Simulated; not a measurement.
# InGa$_{3}$N$_{4}$: the gap under pressure

InGa$_{3}$N$_{4}$, P3m1, a = 3.267 Å, c = 10.719 Å. The structure is a Materials Project entry; whether it is the stable form wasn't checked. The program: r2SCAN, PAW, 500 eV, Γ-centred 12×12×4 mesh on 8 atoms, Gaussian smearing 0.02 eV; no spin polarisation. Cell and atoms are relaxed at each pressure, and no other structure is tried, so the rows at high pressure may lie past a change of phase. The gap is sought over the whole zone. The pressures are the targets, met within 0.01 GPa.

```tsv
P (GPa)	gap y (eV)
-1.0	?
0.0	1.071
1.0	1.092
4.0	1.149
12.0	1.276
25.0	1.434
```

Question: Fit y = E0 + αP + βP² to the other rows and predict the missing gap.

Answer: Least squares on the rows shown. y = 1.072 + 0.01946 P − 0.0002002 P². So α = 19.5 meV/GPa at zero pressure. With a term in P³ added, the coefficient of P becomes 0.02093, 8 % more, which shows how far this figure hangs on the form. At P = -1.0 the fit asked for gives 1.052 eV. The run gave 1.050 eV, so the fit is 0.002 eV too high, within twice the rms miss on the fitted rows (0.001 eV).

Semilocal functionals give gaps under the measured ones; changes of the gap mostly carry over better.

Cost: 11 of the runs behind this (inputs of 8 atoms) took 38 s to 2.7 min of wall time each (median 91 s), on 2 threads of AMD EPYC 7R43 (Zen 3). For example: r2SCAN cell relaxation, 2.7 min. The hosts were shared with other jobs. The program was a development build.
